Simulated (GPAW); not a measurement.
Crystal: Cu.

```xyz
1
Lattice="0.0000 1.8075 1.8075 1.8075 0.0000 1.8075 1.8075 1.8075 0.0000" Properties=species:S:1:pos:R:3 pbc="T T T"
Cu    0.0000    0.0000    0.0000
```

- Program: GPAW 26.7.0
- Task: relaxation of cell and atoms
- Functional: PBEsol
- Dispersion: D3(BJ)+ATM
- Potentials or basis: PAW data sets generated in the run's folder for this functional
- Cutoff: 600 eV
- Basis: pw
- k mesh: 13 × 13 × 13
- Occupations: fermi-dirac, width 0.05 eV
- Spin: no spin polarisation

At the start: pressure -10.0 GPa; volume 11.81 Å³/atom.

Task: Where does the relaxation end?

Result: Over 4 steps the energy falls by 23.3 meV/atom and the volume is 11.08 Å³/atom (-6.2 %); space group Fm-3m (No. 225, to 0.05 Å).

The path:
```tsv
step	energy change (eV)	largest force (eV/Å)	pressure (GPa)	volume (Å³)
1	0.0000	0.0000	-10.00	11.81
2	-0.0174	0.0000	-5.48	11.44
3	-0.0232	0.0000	0.63	11.04
4	-0.0233	0.0000	-0.03	11.08
```

Final structure:
```xyz
1
Lattice="0.0000 1.7695 1.7695 1.7695 0.0000 1.7695 1.7695 1.7695 0.0000" Properties=species:S:1:pos:R:3 pbc="T T T"
Cu    0.0000    0.0000    0.0000
```

Caveat: with this Cu data set, volumes or pressures lay over 1.5 % or 2 GPa off other programs in two to four cells of ten; the real-space grid changes only in steps as the cell moves; pairwise dispersion overbinds metals, which lowers pressure and volume.

Run time: the GPAW run behind this took 43 s of wall time on one thread of Arm Neoverse V1. The host was shared with other jobs, which can slow a run.
